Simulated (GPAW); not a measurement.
DyN: single point with PBE

DyN:

```
CELL_PARAMETERS angstrom
0.00000 2.45250 2.45250
2.45250 0.00000 2.45250
2.45250 2.45250 0.00000
ATOMIC_POSITIONS crystal
Dy 0.00000 0.00000 0.00000
N 0.50000 0.50000 0.50000
```

| Quantity | Value |
| --- | --- |
| Program | GPAW 26.7.0 |
| Task | single point |
| Functional | PBE |
| Potentials or basis | GPAW PAW data sets (gpaw-data 1.2.1) |
| Cutoff | 650 eV |
| Basis | pw |
| k mesh | 8 × 8 × 8 |
| Occupations | fermi-dirac, width 0.05 eV |
| Spin | collinear spin, ferromagnetic start |
| Starting moments | [5.0, 0.0] μB |

* Pressure: -4.8 GPa
* Band gap on the k mesh: none (metal or under the smearing width)
* Net moment: 5.02 μB per cell
* Site moments: Dy +4.87; N +0.04 μB

Levels at points of the mesh, in eV from the Fermi level:
Spin up:
```csv
k point,band 11,band 12,band 13,band 14,band 15,band 16,band 17,band 18,band 19,band 20
"(0.00, 0.00, 0.00)",-3.61,-3.45,-0.20,-0.20,-0.20,2.81,2.81,2.81,3.26,4.86
"(0.50, 0.50, 0.00)",-3.72,-3.30,-1.95,-0.66,-0.66,-0.27,6.79,6.87,8.14,8.14
"(0.50, 0.50, 0.50)",-3.72,-3.60,-3.34,-2.88,-2.88,5.32,6.30,6.30,6.70,10.26
```
Spin down:
```tsv
k point	band 7	band 8	band 9	band 10	band 11	band 12	band 13	band 14
(0.00, 0.00, 0.00)	-1.38	-1.38	-0.23	0.16	0.16	0.16	1.24	1.24
(0.50, 0.50, 0.00)	-1.32	-1.32	-0.03	-0.02	0.04	0.08	0.08	0.09
(0.50, 0.50, 0.50)	-2.66	-2.66	-0.10	-0.04	-0.04	0.15	0.16	0.16
```

Wall time 74 s on 1 thread of Intel(R) Xeon(R) Platinum 8259CL CPU @ 2.50GHz (Skylake/Cascade Lake) (shared host), peak memory 0.2 GiB.

Caveat: the cutoff is short for stress and forces, so pressures can be off by a GPa or more; one-centre terms of the f shell are cut off; the magnetic or orbital state may not be the lowest; spin-orbit coupling is left out, which moves the levels of the heavy elements; without U or exact exchange the f levels are misplaced, which can close gaps and shift moments and volumes. With open d or f shells a metallic result of PBE can be an artefact of self-interaction; +U or a hybrid may open a gap.
